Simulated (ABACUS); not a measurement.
# BaO (Fm-3m) in ABACUS: notebook

The runs below take BaO through single point, with r2SCAN, PBE.

Everything below comes from runs of ABACUS 3.10.1. Logs are shortened: lines on timing, memory, paths and dates and some standing lists are left out, and cuts for length are marked.

## 1. The structure

It takes space group Fm-3m (No. 225, cubic). The conventional cell has a = 5.500 Å, b = 5.500 Å, c = 5.500 Å, α = 90.00°, β = 90.00°, γ = 90.00°. Ba (site symmetry m-3m) has 6 O at 2.75 Å as nearest neighbours. O (site symmetry m-3m) is surrounded by 6 Ba at 2.75 Å.

## 2. Single point, r2SCAN

INPUT

```
INPUT_PARAMETERS
suffix              BaO
calculation         scf
basis_type          lcao
pseudo_dir          ./
orbital_dir         ./
symmetry            1
dft_functional      MGGA_X_R2SCAN+MGGA_C_R2SCAN
ecutwfc             100
pseudo_rcut         10
nspin               1
nbands              18
ks_solver           genelpa
smearing_method     fd
smearing_sigma      0.00367493
scf_thr             1e-07
scf_nmax            100
mixing_type         broyden
mixing_beta         0.7
cal_force           1
cal_stress          1
mixing_tau          1
out_mul             1
out_chg             1
```

STRU

```
ATOMIC_SPECIES
Ba 137.3270 Ba_ONCV_PBE-1.2.upf
O 15.9990 O_ONCV_PBE-1.2.upf

NUMERICAL_ORBITAL
Ba_confined-atom_9au_3s2p2d.orb
O_confined-atom_6au_2s2p1d.orb

LATTICE_CONSTANT
1.8897261246

LATTICE_VECTORS
0.0000000000 2.7500000000 2.7500000000
2.7500000000 0.0000000000 2.7500000000
2.7500000000 2.7500000000 0.0000000000

ATOMIC_POSITIONS
Cartesian

Ba
0.0
1
0.0000000000 0.0000000000 0.0000000000 1 1 1

O
0.0
1
2.7500000000 2.7500000000 2.7500000000 1 1 1
```

KPT

```
K_POINTS
0
Gamma
6 6 6 0 0 0
```

Potentials or basis: SG15 ONCV 1.2 PBE, DZP LCAO (the cutoffs set its grid).

Command:

```console
OMP_NUM_THREADS=1 mpirun -np 4 abacus > log
```

running log:

```text
ABACUS v3.10.1

               Atomic-orbital Based Ab-initio Computation at UStc

 ------------------------------------------------------------------------------------

 READING GENERAL INFORMATION
                           global_out_dir = OUT.BaO/
                           global_in_card = INPUT
                               pseudo_dir = ./
                              orbital_dir = ./
                                    DSIZE = 4
                                    GSIZE = 1

 READING UNITCELL INFORMATION
                                    ntype = 2
                  lattice constant (Bohr) = 1.88973
              lattice constant (Angstrom) = 1

 READING ATOM TYPE 1
                               atom label = Ba
                      L=0, number of zeta = 3
                      L=1, number of zeta = 2
                      L=2, number of zeta = 2
             number of atom for this type = 1

 READING ATOM TYPE 2
                               atom label = O
                      L=0, number of zeta = 2
                      L=1, number of zeta = 2
                      L=2, number of zeta = 1
             number of atom for this type = 1

                        TOTAL ATOM NUMBER = 2
CARTESIAN COORDINATES ( UNIT =       1.889726124600 Bohr ).
    atom                   x                   y                   z     mag                  vx                  vy                  vz
tauc_Ba1            0.0000000000        0.0000000000        0.0000000000  0.0000        0.0000000000        0.0000000000        0.0000000000
tauc_O1            2.7500000000        2.7500000000        2.7500000000  0.0000        0.0000000000        0.0000000000        0.0000000000

                          Volume (Bohr^3) = 280.689
                             Volume (A^3) = 41.5937

 Lattice vectors: (Cartesian coordinate: in unit of a_0)
                   +0               +2.75               +2.75
                +2.75                  +0               +2.75
                +2.75               +2.75                  +0
 Reciprocal vectors: (Cartesian coordinate: in unit of 2 pi/a_0)
            -0.181818           +0.181818           +0.181818
            +0.181818           -0.181818           +0.181818
            +0.181818           +0.181818           -0.181818
 The esolver type has been set to : ksdft_lcao

                PAO radial cut off (Bohr) = 10

 Read in pseudopotential file is Ba_ONCV_PBE-1.2.upf
                     pseudopotential type = NC
          exchange-correlation functional = PBE
                 nonlocal core correction = 0
                        valence electrons = 10
                                     lmax = 3
                           number of zeta = 0
[... 178 lines left out ...]
                  longest orb rcut (Bohr) = 9
   longest nonlocal projector rcut (Bohr) = 3.04
                     search radius (Bohr) = 24.1
              searching radius is (Bohr)) = 24.1
         searching radius unit is (Bohr)) = 1.89
                         PeriodicBoundary = 1
                        Radius(unit:lat0) = 12.7
                                   glayer = [ 6, 6, 6 ]
                             glayer_minus = [ 5, 5, 5 ]

Find the coordinate range of the input atom(unit:lat0).
                                  min_tau = [ -27.5, -27.5, -27.5 ]
                                  max_tau = [ 30.2, 30.2, 30.2 ]
                                BoxNumber = [ 11, 11, 11 ]

 SETUP EXTENDED REAL SPACE GRID FOR GRID INTEGRATION
                          real space grid = [ 48, 48, 48 ]
                 big cell numbers in grid = [ 12, 12, 12 ]
             meshcell numbers in big cell = [ 4, 4, 4 ]
                        extended fft grid = [ 18, 18, 18 ]
                dimension of extened grid = [ 49, 49, 49 ]
                            UnitCellTotal = 125
              Atom number in sub-FFT-grid = 2
    Local orbitals number in sub-FFT-grid = 32
                                ParaV.nnr = 22608
                                 init_chg = atomic

 LCAO ALGORITHM --------------- ION=   1  ELEC=   1--------------------------------

 Density error is 0.171546527628
----------------------------------------------------------
     Energy           Rydberg                 eV
----------------------------------------------------------
 E_KohnSham     -83.2623497946       -1132.8423860761
 E_Harris       -79.5550583229       -1082.4020979133
 E_Fermi        0.6598320722         8.9774759046
----------------------------------------------------------
[... 102 lines left out ...]
 Density error is 1.01608554203e-08
----------------------------------------------------------
     Energy           Rydberg                 eV
----------------------------------------------------------
 E_KohnSham     -83.6637212261       -1138.3033245583
 E_KS(sigma->0) -83.6637212261       -1138.3033245583
 E_Harris       -83.6637214806       -1138.3033280213
 E_band         -1.5596197718        -21.2197156099
 E_one_elec     -11.1391525740       -151.5559458975
 E_Hartree      14.7234692004        200.3230754535
 E_xc           -14.6729046875       -199.6351099603
 E_Ewald        -72.5751331651       -987.4353441540
 E_entropy(-TS) -0.0000000000        -0.0000000000
 E_descf        0.0000000000         0.0000000000
 E_exx          0.0000000000         0.0000000000
 E_Fermi        0.7177350002         9.7652856568
----------------------------------------------------------

 charge density convergence is achieved
 final etot is -1138.3033246 eV
 EFERMI = 9.7652856568 eV

 STATE ENERGY(eV) AND OCCUPATIONS    NSPIN == 1
 1/16 kpoint (Cartesian) = 0.0000 0.0000 0.0000 (1171 pws)
       1       -18.2489     0.00925926
       2       -7.59140     0.00925926
       3       -2.10619     0.00925926
       4       -2.10619     0.00925926
       5       -2.10619     0.00925926
       6        8.27857     0.00925926
[... 98 lines left out ...]
       5       -2.35758       0.222222
       6        7.14095       0.222222
[... 10 lines left out ...]
      17        27.8399        0.00000
      18        31.2803        0.00000

[... levels at 10 further k points ...]

 correction force for each atom along direction 1 is -1.55170e-14
 correction force for each atom along direction 2 is -2.36374e-14
 correction force for each atom along direction 3 is 4.25961e-15
------------------------------------------------------------------------------------------
 TOTAL-FORCE (eV/Angstrom)
------------------------------------------------------------------------------------------
                       Ba1         0.0000000000         0.0000000000         0.0000000000
                        O1         0.0000000000         0.0000000000         0.0000000000
------------------------------------------------------------------------------------------

----------------------------------------------------------------
 TOTAL-STRESS (KBAR)
----------------------------------------------------------------
        41.6327030530        -0.0000000000         0.0000000000
        -0.0000000000        41.6327030530        -0.0000000000
         0.0000000000         0.0000000000        41.6327030530
----------------------------------------------------------------
 TOTAL-PRESSURE: 41.632703 KBAR

 --------------------------------------------
 !FINAL_ETOT_IS -1138.3033245583449116 eV
 --------------------------------------------
```

mulliken.txt:

```text
 0
CALCULATE THE MULLIkEN ANALYSIS FOR EACH ATOM
 Total charge:	16
Decomposed Mulliken populations
[... 45 lines left out ...]
px                                     1              0.0113
py                                     1              0.0146
SUM OVER M                                            0.0416
SUM OVER M+Zeta                                       5.1499

dz^2                                   0              0.0041
dxz                                    0              0.0008
dyz                                    0              0.0009
dx^2-y^2                               0              0.0029
dxy                                    0              0.0010
SUM OVER M                                            0.0097
SUM OVER M+Zeta                                       0.0097

SUM OVER M+Zeta+L                                     7.1538

Total Charge on atom:                  O              7.1538
```

It took 21 s on 4 MPI ranks of Intel Xeon Platinum 8488C (Sapphire Rapids), shared host; peak memory 0.44 GiB.

What came out:

```yaml
Free_energy: -1138.3033 eV
Pressure: 4.2 GPa
Band_gap_on_the_k_mesh: 2.19 eV, direct
Mulliken_charges: Ba +1.15; O -1.15 e
```

Caveat: the atomic orbitals were generated for these runs and aren't a published set; Mulliken charges move with the basis; the potentials were made for another functional, which shifts forces and pressure; spin-orbit coupling is left out, which moves the levels of the heavy elements; the basis of atomic orbitals isn't converged, which shifts pressures, moduli and gaps.

(Part 1 of 2 ends here.)
